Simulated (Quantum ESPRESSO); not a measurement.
GaP: zone-centre phonons under several settings

```
Ga P
1.0
     3.84172    0.00000    0.00000
    -1.92086    3.32703    0.00000
     0.00000    0.00000    6.33293
Ga P
2 2
Direct
  0.33333 0.66667 0.00005
  0.66667 0.33333 0.50005
  0.33333 0.66667 0.37395
  0.66667 0.33333 0.87395
```

Measurements of this composition are mostly on another form, of space group No. 216.

All runs used Quantum ESPRESSO 7.5; no spin polarisation; cutoff 1088 eV; occupations smeared at first, fixed for the response.

| level | potentials | k mesh (s: shifted) | geometry | volume (Å³/atom) | pressure (GPa) | lowest optical mode without the field (cm⁻¹) | highest optical mode without the field (cm⁻¹) | sum of the Born charges (e) |
| --- | --- | --- | --- | --- | --- | --- | --- | --- |
| WC | PseudoDojo 0.4.1 SR PBE standard | 6 × 6 × 4s | given cell, atoms relaxed | 20.24 | -0.1 | 73 | 364 | -0.45 |
| LDA | PseudoDojo 0.4.1 SR LDA standard | 6 × 6 × 2s | relaxed cell | ? | 0.0 | ? | ? | ? |

Question: What stands in the row left open?

Answer: Volume 19.55 Å³/atom; lowest optical mode without the field 76 cm⁻¹; highest optical mode without the field 372 cm⁻¹; sum of the Born charges -0.55 e.

Caveats: some runs use coarse meshes; the potentials were made for another functional, which shifts forces and pressure (some runs); the shifted mesh misses Γ, where the gap is smaller or closed, so treating the crystal as an insulator may be wrong and the dielectric response too small (some runs).

For the row left open. Caveat: the k mesh is coarse (spacing up to 0.50 Å⁻¹), so the values aren't converged; the mesh is thin for the dielectric tensor, Born charges and intensities, which usually come out too large; the Born charges break their sum rule by 0.55 e, a sign of too thin a mesh.

Wall times: LDA phonon run, 16 min on one thread of Arm Neoverse V2; WC phonon run, 36 min on one thread of Arm Neoverse V1. This isn't a like-for-like benchmark. The hosts were shared, so the times are rough.
